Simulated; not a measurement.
**SiO2: energy along a strain**

SiO2, P6_222, a = 5.105 Å, c = 5.585 Å. This isn't the usual stable structure of the compound. The program: PBE, PAW, 420 eV, Γ-centred 6×6×4 mesh on 9 atoms, Gaussian smearing 0.05 eV; no spin polarisation. Cell vectors (Å): 5.105 0.000 0.000; -2.552 4.421 0.000; 0.000 0.000 5.585. The cell is strained by x per cent times the pattern (1 0 0 0 0 0) in the order xx yy zz yz xz xy (engineering shears), with fractional coordinates held. y is the free energy over the start, V0 = 14.004 Å³/atom.

| x (%) | y (meV/atom) |
| --- | --- |
| -4.00 | 21.78 |
| -3.00 | 12.09 |
| -2.00 | 5.35 |
| -1.00 | 1.34 |
| 0.00 | 0.00 |
| 1.00 | ? |
| 2.00 | 4.95 |
| 3.00 | 10.97 |
| 3.50 | 14.86 |
| 4.00 | 19.29 |

Question: Fit y = c2 x² + c3 x³ to the other rows, get the stiffness along the pattern, and predict the missing energy.

Answer: Least squares on the rows shown. y = 1.2830 x² − 0.019762 x³. The clamped-ion stiffness p·C·p = 2 × 12.83 eV × 160.2 / 14.004 Å³ = 294 GPa, which is C11 in these axes. At x = 1.00 the fit asked for gives 1.26 meV/atom. The run gave 1.24 meV/atom, so the fit is 0.02 meV/atom too high, within the rms miss on the fitted rows (0.03 meV/atom).

Timing: 10 of the runs behind this (PBE single point; inputs of 9 atoms) took 5.2 to 8 s of wall time each (median 6.7 s), on 2 threads of Arm Neoverse V1. Launch command: `dft run input.yaml --threads 2 --pin off --max-ram 5120MiB --backend cpu --events-out ev --progress --plain --runs-dir out`. The hosts were shared, and the program was a development build.
